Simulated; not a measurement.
# Pb: the effect of target pressure

Pb:

```
CELL_PARAMETERS angstrom
0.00000 3.43900 3.43900
3.43900 0.00000 3.43900
3.43900 3.43900 0.00000
ATOMIC_POSITIONS crystal
Pb 0.25000 0.25000 0.25000
Pb 0.00000 0.00000 0.00000
```

This isn't the form of Pb at room conditions, which is fcc.

Alike in all runs:

- Program: an electronic-structure code
- Task: relaxation of cell and atoms
- Functional: PBEsol
- Potentials or basis: built-in PAW
- Cutoff: 420 eV (not typed: the program's choice for these potentials)
- k mesh: 7 × 7 × 7
- Occupations: fermi-dirac, width 0.05 eV
- Spin: no spin polarisation

Each run relaxes the cell or the atoms first.

Q: One run gave: relaxed volume 30.28 Å³/atom. Which target pressure did it use?
A. 2 GPa
B. 30 GPa
C. 10 GPa
D. 0 GPa
E. 20 GPa

A: E.

```csv
target pressure,relaxed volume (Å³/atom)
0 GPa,41.26
2 GPa,38.97
5 GPa,36.54
10 GPa,33.74
20 GPa,30.28
30 GPa,28.06
```

Caveats: the plane-wave basis is chosen anew once the cell has moved, so the energies of steps on either side of that aren't comparable; the PAW data sets come from PBE, with cores solved anew for the run's functional, which leaves a small shift of forces and pressure; the volume moved by over 15 % (some runs).

Run times: 6 timed runs behind this (PBEsol cell relaxation; inputs of 2 atoms) took 4.5 to 6.1 s of wall time each (median 5.3 s), on 2 threads of Intel Xeon Platinum 8259CL (Skylake/Cascade Lake). The hosts were shared, so the times are rough. The program was a development build.
